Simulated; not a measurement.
# Gradients around a point defect in TiO2 with boron replacing Ti

Defect: boron replacing Ti, cell charge -1, 36 atoms; a supercell of TiO2 (rutile type, P4_2/mnm) built from a structure deposited in the COD, with the ions relaxed around the defect (PBE, within the symmetry of the start).

Space group Pmmm (No. 47); a = 6.4944, b = 6.4944, c = 8.8722 Å.

| site | Wyckoff | site symmetry | x | y | z |
| --- | --- | --- | --- | --- | --- |
| B | 1a | mmm | 0.0000 | 0.0000 | 0.0000 |
| Ti2 | 2q | mm2 | 0.0000 | 0.0000 | 0.3209 |
| Ti4 | 1f | mmm | 0.5000 | 0.5000 | 0.0000 |
| Ti5 | 2t | mm2 | 0.5000 | 0.5000 | 0.3325 |
| Ti7 | 2s | mm2 | 0.5000 | 0.0000 | 0.1598 |
| Ti8 | 1d | mmm | 0.5000 | 0.0000 | 0.5000 |
| Ti10 | 2r | mm2 | 0.0000 | 0.5000 | 0.1625 |
| Ti11 | 1g | mmm | 0.0000 | 0.5000 | 0.5000 |
| O13 | 2i | 2mm | 0.3048 | 0.0000 | 0.0000 |
| O14 | 4w | .m. | 0.3028 | 0.0000 | 0.3340 |
| O16 | 2k | 2mm | 0.8021 | 0.5000 | 0.0000 |
| O17 | 4x | .m. | 0.8057 | 0.5000 | 0.3286 |
| O19 | 4v | m.. | 0.5000 | 0.3058 | 0.1672 |
| O20 | 2p | m2m | 0.5000 | 0.3057 | 0.5000 |
| O22 | 4u | m.. | 0.0000 | 0.8207 | 0.1426 |
| O23 | 2n | m2m | 0.0000 | 0.8008 | 0.5000 |

One atom of each set is listed.

Computed with an electronic-structure code: DFT, PBE, plane waves and PAW, scalar-relativistic, 420 eV cutoff, Γ-centred 3×3×2 k-points, Fermi–Dirac smearing 0.01 eV, cell charge -1.

V_zz is the principal component of the electric field gradient with the largest magnitude, η = (V_xx − V_yy)/V_zz and C_Q = eQV_zz/h.

Moments used: Q(11B) = 40.59 mb; Q(17O) = -25.58 mb; Q(47Ti) = 302.0 mb.

The last gradient column comes from a run on the pure host: its own cell of 6 atoms at the same lattice, PBE, 7×7×11 k-points, ions relaxed with PBE. Small differences can come from the two k-meshes. Its pressure is 5 GPa.

(1) What gradients do the nuclei at and around the defect feel?

Results:

(1) The run is not spin-polarised.

```
site  atoms alike  distance (Å)  to the next image (Å)  V_zz (10²¹ V/m²)     η  C_Q (MHz)  V_zz (η) in the pure host
   B            1          0.00                   6.49              1.35  0.18       1.32            Ti -1.99 (0.09)
 O22            4          1.72                   5.48              6.47  0.67      -4.00                2.39 (1.00)
 O13            2          1.98                   4.51              4.32  0.23      -2.67                2.39 (1.00)
 Ti2            2          2.85                   6.02              5.05  0.19       36.9               -1.99 (0.09)
 O16            2          3.49                   3.49              2.58  0.94      -1.60                2.39 (1.00)
 Ti7            2          3.54                   3.54             -2.49  0.89      -18.2               -1.99 (0.09)
Ti10            2          3.55                   3.55              5.44  0.46       39.7               -1.99 (0.09)
 O14            4          3.56                   5.41              2.18  0.82      -1.35                2.39 (1.00)
 O19            4          4.08                   4.08             -2.45  0.98       1.51                2.39 (1.00)
 O17            4          4.54                   4.54              2.31  0.89      -1.43                2.39 (1.00)
 Ti4            1          4.59                   4.59             -1.97  0.16      -14.4               -1.99 (0.09)
 O23            2          4.62                   4.62             -3.29  0.08       2.04                2.39 (1.00)
 Ti8            1          5.50                   5.50             -2.45  0.64      -17.9               -1.99 (0.09)
 O20            2          5.85                   5.85              2.20  0.83      -1.36                2.39 (1.00)
```

The nearest sites are listed, then the nearest (where missing) and the farthest of each element: 14 of 16 sites, with |V_zz| up to 3.09 on the others.

Against the pure host, among the host's own atoms, the gradient tensor moves most on O22 at 1.72 Å, by 5.45 along its most changed direction (V_zz from 2.39 to 6.47, now along another axis); on O20, the farthest listed (5.85 Å), it moves by 0.38. On O22, Ti2, Ti10, O19 and O23 the largest value lies along another axis than in the host, so the two V_zz can't be compared directly.

The impurity has 4 O at 1.72 Å; also 2 O at 1.98 Å.

The defect repeats with the cell of 36 atoms, so it feels its images. O16, Ti7, Ti10, O19, O17, Ti4 and O23 and others lie about as near to a second image as to the first, so V_zz and η there (zeros too) aren't those beside a lone defect. The relaxation keeps the site symmetry mmm of the start, so the impurity can't leave its site; a start off the site could end lower. The symmetry of the start holds B at 1.72 Å from its nearest O, well beyond a usual B–O bond (about 1.5 Å). This is probably a saddle point: let free, the atom would likely move off the site and bind to fewer neighbours, so the values at and beside it aren't those of the real defect. A uniform background compensates the cell's charge. Where η is near 1 the sign of V_zz means little.

Run times: of two timed runs behind this (inputs of 6 to 36 atoms), the shorter took 16 s of wall time and the longer 4.9 min, on one thread of Arm Neoverse V2. Launch command: `dft run input.yaml --threads 1 --pin off --max-ram 3072MiB --backend cpu --events-out ev --progress --plain --runs-dir out`. The machines were shared with other jobs. The program was a development build.
